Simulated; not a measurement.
## LaBr: relax at fixed volume, r2SCAN (computed with an electronic-structure code, plane waves, PAW)

```cif
data_structure
_symmetry_space_group_name_H-M 'P 1'
_symmetry_Int_Tables_number 1
_cell_length_a 11.0099
_cell_length_b 11.0099
_cell_length_c 11.0099
_cell_angle_alpha 21.513
_cell_angle_beta 21.513
_cell_angle_gamma 21.513
_cell_volume 157.25
loop_
_atom_site_label
_atom_site_type_symbol
_atom_site_fract_x
_atom_site_fract_y
_atom_site_fract_z
_atom_site_occupancy
Br1 Br 0.60653 0.60653 0.60653 1
Br2 Br 0.39347 0.39347 0.39347 1
La1 La 0.87933 0.87933 0.87933 1
La2 La 0.12067 0.12067 0.12067 1
```

Run with:

```bash
dft run input.yaml --threads 4 --pin off --max-ram 6144MiB --backend cpu --events-out ev --progress --plain --runs-dir out
```

The input:

```yaml
crystal:
  lattice:
    - [2.0548064534, 1.186343059, 10.7512035496]
    - [-2.0548064534, 1.186343059, 10.7512035496]
    - [0.0, -2.372686118, 10.7512035496]
  atoms:
    - { symbol: Br, position: [0.6065316197, 0.6065316197, 0.6065316197] }
    - { symbol: Br, position: [0.3934683803, 0.3934683803, 0.3934683803] }
    - { symbol: La, position: [0.8793284283, 0.8793284283, 0.8793284283] }
    - { symbol: La, position: [0.1206715717, 0.1206715717, 0.1206715717] }
basis:
  ecutwfc: 500
  ecutrho_ratio: 4
kpoints:
  mp_grid: { grid: [6, 6, 6] }
hamiltonian:
  xc: r2scan
scf:
  occupations: { method: gaussian, width: 0.05 }
output:
  forces: true
  stress: true
  eigenvalues: true
relax:
  f_tol: 0.02
  max_steps: 40
  cell: { stress_tol: 0.2, fix: [volume] }
```

Output (shortened):

```
Engine: dft, x86_64-unknown-linux-gnu
Crystal: 4 atoms, lattice volume = 157.250 Å³
Basis set: ecut = 500 eV, 3993 PW (Γ), FFT grids on a1−a3, a2−a3, a3, exchange–correlation on 120×120×324 points (64 copies of the dense FFT grid, shifted against one another)
Bands: 22, of which v1, the nominal top of the filled ones, is band 18 counted from 1 (17 counted from 0)
Symmetry: 12 space group operations
Space group: R-3m (ITA 166), of the structure as read, at distance tolerance 5.4e-5 Å
k-points: 32 of 216
Initial wavefunctions: pseudopotential atomic-orbital guess
Functional: x = r2scan, c = r2scan; τ floored in thin density (d = 2e-4 eV/Å³)
SCF iter   1: F=—  HF=-18120.538947 eV  |F-HF|=—  |Δ(HF+E_count)|=         —  Δρ=8.02e-3  dr2=2.01e-1  dr2_τ=1.17e-2  ethr=1.77e-3  ⟨swp⟩=7.1  Hψ=3770  notcnv=0
[…]
SCF 4 converged in 5 iterations: F = -18120.655446 eV  dr2 = 2.92e-10
SCF converged after 5 iterations
Free energy (F): -18120.655446 eV
Harris-Foulkes:  -18120.655446 eV  (|F-HF|=4.37e-11)
Internal energy: -18120.641213 eV  (E = F + TS)
E sigma→0 (E₀):  -18120.648330 eV
Entropy (-TS):   -0.014233 eV (-3.558 meV/atom)
Fermi energy:    6.691431 eV
--- Forces (eV/Å), atoms counted from 1 ---
  atom   1  Br     0.00000000     0.00000000    -0.00949524
  atom   2  Br    -0.00000000    -0.00000000     0.00949524
  atom   3  La     0.00000000     0.00000000     0.00729188
  atom   4  La    -0.00000000    -0.00000000    -0.00729188
--- Stress (GPa, compression-positive) ---
       -0.380771       0.000000      -0.000000
        0.000000      -0.380771       0.000000
       -0.000000       0.000000      -0.360463
  P = ⅓ Tr σ = -0.3740 GPa (-3.740 kbar)
--- Relaxed structure (3 steps of the walk, 3 accepted, 1 SCFs on fresh bases) ---
  F+E_penalty+E_count = -18120.65544614 eV   max|allowed force component| = 9.495e-3 eV/Å   (the final SCF, on the basis selected at the relaxed cell)
  cell:  # Å, volume = 157.2496 Å³
    - [2.068458368578612, 1.1942249959063962, 10.609755056292986]
    - [-2.068458368578612, 1.1942249959063962, 10.609755056292986]
    - [3.054849638123597e-32, -2.3884499918127924, 10.609755056292986]
  atoms:
    - { symbol: Br, position: [0.6085175067970039, 0.6085175067970039, 0.6085175067970039] }
    - { symbol: Br, position: [0.39148249320299616, 0.39148249320299616, 0.39148249320299616] }
    - { symbol: La, position: [0.8807035565250951, 0.8807035565250951, 0.8807035565250951] }
    - { symbol: La, position: [0.11929644347490494, 0.11929644347490494, 0.11929644347490494] }
```

In short: gap on the mesh zero (metallic on this mesh); pressure -0.4 GPa; final cell a = 10.875 Å, b = 10.875 Å, c = 10.875 Å, α = 21.93°, β = 21.93°, γ = 21.93°.

Time: 46 s on 4 threads of Intel(R) Xeon(R) Processor @ 2.50GHz (Skylake/Cascade Lake) (shared host), peak memory 0.9 GiB.

Caveats: spin–orbit coupling is left out; the structure was taken from the Materials Project database, whose cells are computed, and wasn't matched to a measured crystal.
